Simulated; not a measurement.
**SiO2: O-17 NMR of the central transition**

Cell: a Materials Project structure (computed, not necessarily an observed phase), whose atoms a relaxation with r2SCAN at fixed cell left in place.

```cif
data_SiO2
_symmetry_space_group_name_H-M 'P3_121'
_symmetry_Int_Tables_number 152
_cell_length_a 4.9150
_cell_length_b 4.9150
_cell_length_c 5.4313
_cell_angle_alpha 90.000
_cell_angle_beta 90.000
_cell_angle_gamma 120.000
loop_
_atom_site_label
_atom_site_type_symbol
_atom_site_symmetry_multiplicity
_atom_site_Wyckoff_symbol
_atom_site_fract_x
_atom_site_fract_y
_atom_site_fract_z
Si Si 3 a 0.5311 0.5311 0.0000
O O 6 c 0.2692 0.4134 0.7849
```

One atom of each set is listed.

Level of theory: DFT, r2SCAN, plane waves and PAW, scalar-relativistic, 500 eV cutoff, Γ-centred 6×6×5 k-points, Fermi–Dirac smearing 0.01 eV.

O-17 has I = 5/2 and Q = -25.58 mb (Pyykkö 2018); at 21.1 T its Larmor frequency is ν₀ = 121.8 MHz. Only the quadrupole interaction is simulated: positions count from each site's isotropic chemical shift, and J coupling is left out, as are shift anisotropy and dipolar coupling, which fast spinning averages.

Problem. Simulate the second-order pattern (fast magic-angle spinning, Gaussian broadening 0.09 kHz) of site O (2 Si at 1.61–1.62 Å, angle 143°).

Solution. The calculation gives C_Q = -5.63 MHz and η = 0.20, so ν_Q = 0.845 MHz and the centre of gravity lies at -13.0 ppm (-1.58 kHz).

(offset (kHz), height): (-4.119, 0), (-4.016, 0), (-3.914, 4), (-3.812, 7), (-3.709, 7), (-3.607, 7), (-3.504, 7), (-3.402, 7), (-3.299, 8), (-3.197, 8), (-3.094, 8), (-2.992, 8), (-2.889, 8), (-2.787, 9), (-2.684, 26), (-2.582, 45), (-2.480, 52), (-2.377, 70), (-2.275, 92), (-2.172, 71), (-2.070, 60), (-1.967, 55), (-1.865, 53), (-1.762, 51), (-1.660, 51), (-1.557, 51), (-1.455, 52), (-1.352, 53), (-1.250, 55), (-1.148, 59), (-1.045, 64), (-0.943, 75), (-0.840, 100), (-0.738, 91), (-0.635, 71), (-0.533, 62), (-0.430, 54), (-0.328, 16), (-0.225, 0), (-0.123, 0)

At O V_zz runs parallel to the line that joins its two neighbours (within 1°).

The relaxation (2 steps) took 67 s of wall time (66 s of CPU time) and 0.6 GiB at its peak, on 1 thread of Arm Neoverse V1 (aarch64; 8 cores open to the job, memory cap 3.0 GiB, no GPU), a shared host with a load of 1.1 a core.
